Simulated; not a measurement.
SrCd (CsCl-type structure): a workflow

**What was measured.** A cell as deposited of cubic SrCd (space group Pm-3m), temperature not stated, from the Crystallography Open Database (1954), has a = 4.003 Å and 32.07 Å³/atom.

Computed with an electronic-structure code (plane waves, PAW, 420 eV cutoff): PBE, scalar-relativistic, no spin polarisation, 8×8×8 k-mesh, Gaussian smearing of 0.05 eV; PAW files: the program's generated set soft_2.

The start was a prototype's sites filled with these elements; the Crystallography Open Database holds the compound in this structure.

The start, 1 % over the database's volume:

```
Sr Cd
1.0
     4.01630    0.00000    0.00000
     0.00000    4.01630    0.00000
     0.00000    0.00000    4.01630
Sr Cd
1 1
Direct
  0.00000 0.00000 0.00000
  0.50000 0.50000 0.50000
```

The first steps of the search for zero pressure:

| run | level | k-mesh | kind | V (Å³/atom) | P (GPa) | gap on the mesh (eV) |
| --- | --- | --- | --- | --- | --- | --- |
| 1 | PBE | 8×8×8 | fixed cell | 32.39 | 0.9 | metal |
| 2 | PBE | 8×8×8 | fixed cell | 32.60 | 0.8 | metal |

Question: At which volume does PBE reach zero pressure?

Answer: 33.53 Å³/atom, about 3.5 % over the start.

The steps that followed:

| run | level | k-mesh | kind | V (Å³/atom) | P (GPa) | E − E(final) (meV/atom) | gap on the mesh (eV) |
| --- | --- | --- | --- | --- | --- | --- | --- |
| 3 | PBE | 8×8×8 | fixed cell | 33.53 | 0.0 | 0.0 | metal |

Cell and atoms are those of this level's equilibrium.

The final structure (symmetry read at 0.01 Å). The structure is cubic, space group Pm-3m (No. 221). The conventional cell has a = 4.063 Å, b = 4.063 Å, c = 4.063 Å, α = 90.00°, β = 90.00°, γ = 90.00°. Sr (site symmetry m-3m) has 8 Cd at 3.52 Å as nearest neighbours. Cd (site symmetry m-3m) has 8 Sr at 3.52 Å as nearest neighbours. (Shells end 15 % past the nearest neighbour.)

| atom | site | symmetry | x | y | z |
| --- | --- | --- | --- | --- | --- |
| Sr | 1a | m-3m | 0.0000 | 0.0000 | 0.0000 |
| Cd | 1b | m-3m | 0.5000 | 0.5000 | 0.5000 |

At the final geometry the gap, band path included, is zero (metallic). The equation of state gives B0 = 25 GPa and B0′ = 4.6. Against the elements' standard states, run alike and uncorrected, the formation energy is -0.33 eV/atom. 

**Against experiment.** PBE gives 4.063 Å and 33.53 Å³/atom, +4.5 % in volume (+1.5 % in length) from the database's cell. PBE usually overestimates volumes by a few per cent. The static lattice also lacks zero-point motion and thermal expansion, roughly 1.5 to 3.6 % in volume at 300 K (room temperature assumed) by Grüneisen's rule, γ·3k_BT/(B0·V0) with γ of 1 to 2.5, so its own overestimate is larger than the figure.

Run times: 11 of the runs behind this (PBE single point; inputs of 2 atoms) took 0.91 to 7.6 s of wall time each (median 0.93 s), on 2 threads of Intel Xeon Platinum 8375C (Ice Lake). Launch command: `dft run input.yaml --threads 2 --pin off --max-ram 2662MiB --backend cpu --events-out ev --progress --plain --runs-dir out`. The hosts were shared with other jobs. The program was a development build.
